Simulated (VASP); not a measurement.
# CsBr (Pm-3m) in VASP: a series of runs

One crystal, CsBr, is run at these levels: PBE; tasks: single point.

Everything below comes from runs of VASP 6.6.1. Logs are shortened: lines on timing, memory, paths and dates and some standing lists are left out, and cuts for length are marked.

### Step 1. Starting point

The structure is cubic, space group Pm-3m (No. 221). Conventional cell: a = 4.326 Å, b = 4.326 Å, c = 4.326 Å, α = 90.00°, β = 90.00°, γ = 90.00°. Around Cs (site symmetry m-3m) lie 8 Br at 3.75 Å. Around Br (site symmetry m-3m) lie 8 Cs at 3.75 Å.

The cell comes from a database or a generator and needn't be the stable form of this composition.

### Step 2. Single point, PBE

The input, INCAR:

```
PREC = Accurate ; ENCUT = 500
EDIFF = 1E-6 ; ISMEAR = 0
SIGMA = 0.05 ; LREAL = False
LASPH = True ; NELM = 100
ALGO = Normal ; ISIF = 2
LWAVE = False ; LCHARG = False
GGA = PE ; NBANDS = 15
ADDGRID = False
```

The input, KPOINTS:

```
regular mesh
0
Gamma
  3 3 3
```

The input, POSCAR:

```
CsBr
1.0
    4.3256222200      0.0000000000      0.0000000000
    0.0000000000      4.3256222200      0.0000000000
    0.0000000000      0.0000000000      4.3256222200
Cs Br
1 1
Direct
    0.0000000000      0.0000000000      0.0000000000
    0.5000000000      0.5000000000      0.5000000000
```

Potentials or basis: VASP PAW PBE potentials, release 64 (Cs_sv, Br).

Started as:

```sh
cat potpaw_PBE.64/Cs_sv/POTCAR potpaw_PBE.64/Br/POTCAR > POTCAR
mpirun -np 1 vasp_std > vasp.out
```

OUTCAR:

```text
PREC = Accurate
   ENCUT = 500
   EDIFF = 1E-6
   ISMEAR = 0
   LREAL = False
   LASPH = True
   NELM = 100
   ISIF = 2
   GGA = PE

 Found      4 irreducible k-points:

 Following reciprocal coordinates:
            Coordinates               Weight
  0.000000  0.000000  0.000000      1.000000
  0.333333  0.000000  0.000000      6.000000
  0.333333  0.333333  0.000000     12.000000
  0.333333  0.333333  0.333333      8.000000
   k-points           NKPTS =      4   k-points in BZ     NKDIM =      4   number of bands    NBANDS=     15
   number of dos      NEDOS =    301   number of ions     NIONS =      2
   total plane-waves  NPLWV =  32768
   dimension x,y,z NGX =    32 NGY =   32 NGZ =   32
   dimension x,y,z NGXF=    64 NGYF=   64 NGZF=   64
   ions per type =               1   1
   NGX,Y,Z   is equivalent  to a cutoff of  12.30, 12.30, 12.30 a.u.
   NGXF,Y,Z  is equivalent  to a cutoff of  24.60, 24.60, 24.60 a.u.
 SYSTEM =  unknown system
   PREC   = accura    normal or accurate (medium, high low for compatibility)
   ISTART =      0    job   : 0-new  1-cont  2-samecut
   ICHARG =      2    charge: 1-file 2-atom 10-const
   ISPIN  =      1    spin polarized calculation?
   LNONCOLLINEAR =      F non collinear calculations
   LSORBIT =      F    spin-orbit coupling
   LASPH  =      T    aspherical Exc in radial PAW
   ENCUT  =  500.0 eV  36.75 Ry    6.06 a.u.   7.89  7.89  7.89*2*pi/ulx,y,z
   NELM   =    100;   NELMIN=  2; NELMDL= -5     # of ELM steps
   EDIFF  = 0.1E-05   stopping-criterion for ELM
   LREAL  =      F    real-space projection
   EDIFFG = 0.1E-04   stopping-criterion for IOM
   NSW    =      0    number of steps for IOM
   IBRION =     -1    ionic relax: 0-MD 1-quasi-New 2-CG
   NFREE  =      0    steps in history (QN), initial steepest desc. (CG)
   ISIF   =      2    stress and relaxation
   ISYM   =      2    0-nonsym 1-usesym 2-fastsym
   POTIM  = 0.5000    time-step for ionic-motion
   TEBEG  =    0.0;   TEEND  =   0.0 temperature during run
   PSTRESS=    0.0 pullay stress
   NELECT =      16.0000    total number of electrons
   NUPDOWN=      -1.0000    fix difference up-down
   EMIN   =  10.00;   EMAX   =-10.00  energy-range for DOS
   EFERMI =   0.00;   METHOD = LEGACY
   ISMEAR =     0;   SIGMA  =   0.05  broadening in eV -4-tet -1-fermi 0-gaus
   EFERMI_NEDOS =   21; number of points for ismear=-14 and -15
   IALGO  =     38    algorithm
   IMIX   =      4    mixing-type and parameters
     AMIX     =   0.40;   BMIX     =  1.00
     AMIX_MAG =   1.60;   BMIX_MAG =  1.00
  volume/ion in A,a.u.               =      40.47       273.09
  Fermi-wavevector in a.u.,A,eV,Ry     =   0.953673  1.802181 12.374397  0.909493
  Thomas-Fermi vector in A             =   2.082350
   LORBIT       =      0    0 simple, 1 ext, 2 COOP (PROOUT), +10 PAW based schemes
   GGA     = PE    functional components
   LHFCALC =     F    Hartree Fock is set to
   AEXX    =    0.0000 exact exchange contribution
   IVDW    =     0    specifies the selected vdW correction
   LEPSILON=     F    determine dielectric tensor
   LRPA    =     F    only Hartree local field effects (RPA)
 non-spin polarized calculation
 Gauss-broadening in eV      SIGMA  =   0.05
  energy-cutoff  :      500.00
  volume of cell :       80.94
 maximum number of plane-waves:      2103
 NGX is ok and might be reduce to    32
   NGX = 15   NGY = 15   NGZ = 15

 number of electron      16.0000002 magnetization

 Free energy of the ion-electron system (eV)
  ---------------------------------------------------
  ext. energy  EPLUGINS =         0.00000000
  ---------------------------------------------------
  free energy    TOTEN  =        -6.00692536 eV

  energy without entropy =       -6.00692536  energy(sigma->0) =       -6.00692536

 E-fermi :  -0.1592     XC(G=0):  -7.9495

 val. band max:       -0.4299695397   @ k =   0.0000   0.0000   0.0000
 cond. band min:       3.9825336319   @ k =   0.0000   0.0000   0.0000
 fundamental gap:      4.4125031716
 Fermi energy:        -0.1592190983

 k-point     1 :       0.0000    0.0000    0.0000
  band No.  band energies     occupation
      1     -20.2536      2.00000
      2     -12.7550      2.00000
      3      -6.8575      2.00000
      4      -6.8575      2.00000
      5      -6.8575      2.00000
      6      -0.4300      2.00000
      7      -0.4300      2.00000
      8      -0.4300      2.00000
      9       3.9825      0.00000
     10       4.5088      0.00000
     11       4.5088      0.00000
     12       8.6011      0.00000
     13       8.6011      0.00000
     14       8.6011      0.00000
     15      11.5582      0.00000

 k-point     2 :       0.3333    0.0000    0.0000
  band No.  band energies     occupation
      1     -20.2179      2.00000
      2     -12.7631      2.00000
      3      -7.1379      2.00000
      4      -6.7864      2.00000
      5      -6.7864      2.00000
      6      -1.4371      2.00000
      7      -0.5708      2.00000
      8      -0.5708      2.00000
      9       5.1373      0.00000
     10       5.9300      0.00000
     11       6.4088      0.00000
     12       8.3289      0.00000
     13       8.3289      0.00000
     14       8.6427      0.00000
     15       9.0699      0.00000

 k-point     3 :       0.3333    0.3333    0.0000
  band No.  band energies     occupation
      1     -20.1859      2.00000
      2     -12.7055      2.00000
      3      -7.2731      2.00000
      4      -7.1739      2.00000
      5      -6.7346      2.00000
      6      -1.1822      2.00000
      7      -0.8870      2.00000
      8      -0.4970      2.00000
      9       5.1971      0.00000
     10       5.6467      0.00000
     11       7.1061      0.00000
     12       7.7138      0.00000
     13       7.7608      0.00000
     14       8.5243      0.00000
     15      10.0118      0.00000

 k-point     4 :       0.3333    0.3333    0.3333
  band No.  band energies     occupation
      1     -20.1558      2.00000
      2     -12.6458      2.00000
      3      -7.1745      2.00000
      4      -7.1626      2.00000
      5      -7.1626      2.00000
      6      -1.2263      2.00000
      7      -1.2263      2.00000
      8      -1.0195      2.00000
      9       6.2872      0.00000
     10       7.1749      0.00000
     11       7.1749      0.00000
     12       7.6328      0.00000
     13       7.8009      0.00000
     14       7.8009      0.00000
     15      11.7035      0.00000

------------------------ aborting loop because EDIFF is reached ----------------------------------------

  FORCE on cell =-STRESS in cart. coord.  units (eV):
  Direction    XX          YY          ZZ          XY          YZ          ZX
  --------------------------------------------------------------------------------------
  -------------------------------------------------------------------------------------
  Total        0.3563796      0.3563796      0.3563796      0.0000000      0.0000000      0.0000000
  in kB        7.0546848      7.0546848      7.0546848      0.0000000      0.0000000      0.0000000
  external PRESSURE =       7.0546848 kB  Pullay stress =       0.0000000 kB

 VOLUME and BASIS-vectors are now :
 -----------------------------------------------------------------------------
  energy-cutoff  :      500.00
  volume of cell :       80.94
      direct lattice vectors                 reciprocal lattice vectors
     4.325622220  0.000000000  0.000000000     0.231180614  0.000000000  0.000000000
     0.000000000  4.325622220  0.000000000     0.000000000  0.231180614  0.000000000
     0.000000000  0.000000000  4.325622220     0.000000000  0.000000000  0.231180614

 POSITION                                       TOTAL-FORCE (eV/Angst)
 -----------------------------------------------------------------------------------
      0.00000      0.00000      0.00000         0.000000      0.000000      0.000000
      2.16281      2.16281      2.16281         0.000000      0.000000      0.000000
 -----------------------------------------------------------------------------------
    total drift:                                0.000000      0.000000     -0.000000

  FREE ENERGIE OF THE ION-ELECTRON SYSTEM (eV)
  ---------------------------------------------------
  free  energy   TOTEN  =        -6.0069253580 eV

  energy  without entropy=       -6.0069253580  energy(sigma->0) =       -6.00692536
```

Run time: 6.9 s. Hardware: 1 thread of AMD EPYC 7R43 (Zen 3), shared host; peak memory 0.14 GiB.

These settings aren't checked as converged: the numbers below hold their error.

Results:

```
Free energy            : -6.0069 eV
Pressure               : 0.7 GPa
Band gap on the k mesh : 4.41 eV, direct
```

Caveat: the k mesh is coarse (spacing up to 0.48 Å⁻¹), so the values aren't converged; spin-orbit coupling is left out, which moves the levels of the heavy elements.

### Step 3. Single point, PBE

Edit INCAR of step 2 so:

```diff
@@ -1,2 +1,2 @@
-PREC = Accurate ; ENCUT = 500
+PREC = Accurate ; ENCUT = 300
 EDIFF = 1E-6 ; ISMEAR = 0
```

The input, KPOINTS:

```
regular mesh
0
Gamma
  4 4 4
```

POSCAR is that of step 2.

Potentials or basis: VASP PAW PBE potentials, release 64 (Cs_sv, Br).

Started as:

```sh
cat potpaw_PBE.64/Cs_sv/POTCAR potpaw_PBE.64/Br/POTCAR > POTCAR
mpirun -np 1 vasp_std > vasp.out
```

It took 6.6 s on 1 thread of AMD EPYC 7R43 (Zen 3), shared host; peak memory 0.1 GiB.

The run converged, but some of its settings lie outside the range that counts as converged, so its numbers aren't taken as properties of the crystal.

Results:

```
Free energy            : -6.0160 eV
Pressure               : 0.6 GPa
Band gap on the k mesh : 4.41 eV, indirect (least direct gap 4.42 eV)
```

Caveat: spin-orbit coupling is left out, which moves the levels of the heavy elements.

### Step 4. For comparison

An earlier run on the cell as given: functional PBE; potentials or basis VASP PAW PBE potentials, release 64 (Cs_sv, Br); cutoff 520 eV; k mesh 6 × 6 × 6; occupations fermi-dirac, width 0.05 eV; no spin polarisation.

- Pressure: 0.6 GPa
- Band gap on the k mesh: 4.41 eV, indirect (least direct gap 4.42 eV)
